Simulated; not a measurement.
**EuMg2Sb2 (P-3m1): equation of state**

The task here is to estimate one member of a computed series from the others.

Program: an electronic-structure code. Level of theory: DFT PBE+U (U_eff = 6 eV on Eu 4f), scalar-relativistic, plane waves, PAW. These are calculated values, not measurements.

These runs use a low cutoff (300 eV) and a coarse mesh on purpose, to show what cheap settings give: their numbers aren't properties of the material.

### The starting structure

It takes space group P-3m1 (No. 164, trigonal). Conventional cell: a = 4.745 Å, b = 4.745 Å, c = 7.751 Å, α = 90.00°, β = 90.00°, γ = 120.00°. Eu (site symmetry -3m) is surrounded by 6 Sb at 3.37 Å. Mg (site symmetry 3m) has 4 Sb at 2.89 to 2.92 Å as nearest neighbours. Sb (site symmetry 3m) is surrounded by 4 Mg at 2.89 to 2.92 Å.

Structure file:

```xyz
10
Lattice="4.7450 0.0000 0.0000 -2.3725 4.1093 0.0000 0.0000 0.0000 15.5021" Properties=species:S:1:pos:R:3 pbc="T T T"
Eu    0.0000    0.0000    0.0000
Mg    0.0000    2.7395    4.8791
Mg    2.3725    1.3698    2.8719
Sb    2.3725    1.3698    5.7924
Sb    0.0000    2.7395    1.9587
Eu    0.0000    0.0000    7.7510
Mg    0.0000    2.7395   12.6301
Mg    2.3725    1.3698   10.6230
Sb    2.3725    1.3698   13.5434
Sb    0.0000    2.7395    9.7097
```

This cell comes from an earlier session at PBE+U (U_eff = 6 eV on Eu 4f): 30.227 Å³/atom at -0.01 GPa, on a 4×4×1 mesh. The large moments point both ways and cancel.

Volume factors to run: 0.980, 1.020, 0.960, 1.040.

The first run:

Input file input.yaml:

```yaml
crystal:
  lattice:
    - [4.713142479, 0.0, 0.0]
    - [-2.3565712395, 4.0817011185, 0.0]
    - [0.0, 0.0, 15.3980133289]
  atoms:
    - { symbol: Eu, position: [0.0, 0.0, 0.0], spin: 7.65 }
    - { symbol: Mg, position: [0.3333333333, 0.6666666667, 0.3147390727] }
    - { symbol: Mg, position: [0.6666666667, 0.3333333333, 0.1852608854] }
    - { symbol: Sb, position: [0.6666666667, 0.3333333333, 0.3736504786] }
    - { symbol: Sb, position: [0.3333333333, 0.6666666667, 0.1263494758] }
    - { symbol: Eu, position: [0.0, 0.0, 0.5], spin: -7.65 }
    - { symbol: Mg, position: [0.3333333333, 0.6666666667, 0.8147391146] }
    - { symbol: Mg, position: [0.6666666667, 0.3333333333, 0.6852609273] }
    - { symbol: Sb, position: [0.6666666667, 0.3333333333, 0.8736505242] }
    - { symbol: Sb, position: [0.3333333333, 0.6666666667, 0.6263495214] }
basis:
  ecutwfc: 300
  ecutrho_ratio: 4
kpoints:
  mp_grid: { grid: [4, 4, 1] }
hamiltonian:
  xc: pbe
  hubbard:
    sites:
      - { species: Eu, l: f, u_eff: 6.0, starting_ns: start.occupation_matrices }
    ns_hold: { iters: 6 }
scf:
  occupations: { method: gaussian, width: 0.05 }
  lower_state_search: "off"
output:
  forces: true
  stress: true
  eigenvalues: true
  populations: true
magnetization:
  spin_polarized: true
relax:
  f_tol: 0.01
  max_steps: 40
  cell: { stress_tol: 0.1, fix: [volume] }
```

The open shells start from the occupation matrices of the run at the neighbouring geometry (file start.occupation_matrices).

Started as:

```bash
$ dft run input.yaml --threads 4 --pin off --max-ram 10240MiB --backend cpu --events-out ev --progress --plain --runs-dir out
```

Steps of the session up to this table: Scaling the volume by 0.980; Volume × 1.020; At 0.960 of the relaxed volume; Volume × 1.040.

One of the session's tables, all rows but one given; the rest of the session is left out.

It belongs to the step «Energy and pressure against volume». 

| volume (Å³/atom) | energy (meV/atom) | pressure (GPa) | gap (eV) |
| --- | --- | --- | --- |
| 29.018 | 5.35 | 1.72 | 0.56 |
| 29.622 | 1.22 | 0.81 | 0.60 |
| 30.227 | 0.00 | -0.01 | 0.64 |
| 30.831 | ? | ? | ? |
| 31.436 | 5.77 | -1.38 | 0.71 |

Q: Estimate the row for volume (Å³/atom) = 30.831 from the others.

Worked estimate for «energy (meV/atom)». A straight line through the neighbours (30.227, 0.00) and (31.436, 5.77) gives 0.00 + (5.77 − 0.00) × (30.831 − 30.227) / (31.436 − 30.227) = 2.88; a parabola fitted to 3 rows on both sides gives 1.51.

As computed: energy (meV/atom): 0.79; pressure (GPa): -0.73; gap (eV): 0.68. In «energy (meV/atom)» the line misses by +2.09 and the parabola by +0.72.

To keep in mind: Warnings in the runs' records: cutoff below recommended, anti translation declined, stability check not made.

Timing: 5 of the runs behind this (inputs of 10 atoms) took 18 to 49 s of wall time each (median 19 s), on 4 threads of Intel Xeon Platinum 8259CL (Skylake/Cascade Lake). The hosts were shared, and the program was a development build.
